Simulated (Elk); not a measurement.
**Polar Kerr spectrum of EuSe (Fm-3m)**

```
CELL_PARAMETERS angstrom
0.00000 3.09550 3.09550
3.09550 0.00000 3.09550
3.09550 3.09550 0.00000
ATOMIC_POSITIONS crystal
Eu 0.00000 0.00000 0.00000
Se 0.50000 0.50000 0.50000
```

Geometry: a structure as deposited in COD; nothing is relaxed.

Functional, mesh and filling: PBE, 9×9×9 k mesh, Fermi–Dirac smearing of 0.05 eV. Elk is version 11.2.3 with local patches, all-electron APW+lo. Site moments are integrated in spheres about the atoms. Seed fields start moments on Eu1↑.

Spin–orbit coupling is on, with moments along z. The ground state is converged again, to looser thresholds, on a 14×14×14 mesh, where the moments are read and the optical conductivity of independent particles is summed with a Lorentzian width of 0.3 eV and a Drude term of the same width. θ + iε = −σxy/(σxx √(1 + 4πiσxx/ω)) for light along z, polarised along x, and the spin magnetisation along +z, which has the majority spins' angular momentum along −z.

| ħω (eV) | rotation θ (°) | ellipticity ε (°) | Re σxx (10¹⁵ s⁻¹) | ω Im σxy (10³⁰ s⁻²) |
| --- | --- | --- | --- | --- |
| 0.40 | -1.721 | +0.943 | 1.29 | +0.109 |
| 0.70 | -2.734 | -0.746 | 1.00 | +0.182 |
| 1.00 | -1.570 | -2.315 | 0.89 | +0.180 |
| 1.30 | -0.068 | -2.370 | 0.83 | +0.168 |
| 1.60 | +0.914 | -1.653 | 0.79 | +0.158 |
| 1.90 | +1.127 | -0.592 | 0.78 | +0.127 |
| 2.20 | +0.693 | -0.061 | 0.81 | +0.086 |
| 2.49 | +0.311 | +0.097 | 0.93 | +0.038 |
| 2.79 | +0.017 | -0.022 | 1.19 | +0.011 |
| 3.09 | +0.027 | -0.210 | 1.57 | +0.108 |
| 3.39 | +0.090 | -0.218 | 2.00 | +0.173 |
| 3.69 | +0.114 | -0.227 | 2.42 | +0.224 |
| 3.99 | +0.229 | -0.140 | 2.79 | +0.191 |
| 4.29 | +0.127 | -0.129 | 3.06 | +0.165 |
| 4.59 | +0.233 | -0.066 | 3.40 | +0.099 |
| 4.89 | +0.195 | -0.022 | 3.73 | +0.019 |
| 5.19 | +0.152 | +0.091 | 4.15 | -0.189 |
| 5.49 | +0.123 | +0.054 | 4.66 | -0.172 |
| 5.79 | +0.069 | +0.108 | 4.97 | -0.269 |
| 6.09 | +0.138 | +0.108 | 5.15 | -0.374 |
| 6.39 | +0.107 | +0.298 | 5.21 | -0.669 |
| 6.68 | -0.071 | +0.441 | 5.31 | -0.526 |
| 6.98 | -0.443 | +0.470 | 5.19 | +0.427 |

**Question.** What spin and orbital moments go with this spectrum?

**Answer.** Site moments (μB): Eu1 6.82, Se2 -0.07. Cell moment 6.96 μB. Orbital moments in the spheres (μB, signed like the spin moments): Eu1 -0.139, Se2 0.000.

Elk makes no search for lower states. An unnamed-code run of the same cell ends with similar spin moments, but no second code checked the orbital moments or the optical spectrum, which moves with the basis, the empty states and the mesh. Without U a semilocal functional puts the f levels too near the Fermi level, which can change moments and the order of magnetic states; site and cell moments are spin moments. With open f shells a run can end in a state that isn't the lowest. Elk adds the coupling by second variation, which makes splittings of heavy p states low. None of this fixes the real material's magnetic order: only patterns that fit the cell were computed, at zero temperature, with a functional that can overstate moments.

The Elk run behind this (2 atoms in its input) needed 6.4 min of wall time on 2 threads of Arm Neoverse V1. Command: `OMP_NUM_THREADS=2 elk`. The host was shared, so the time is rough.
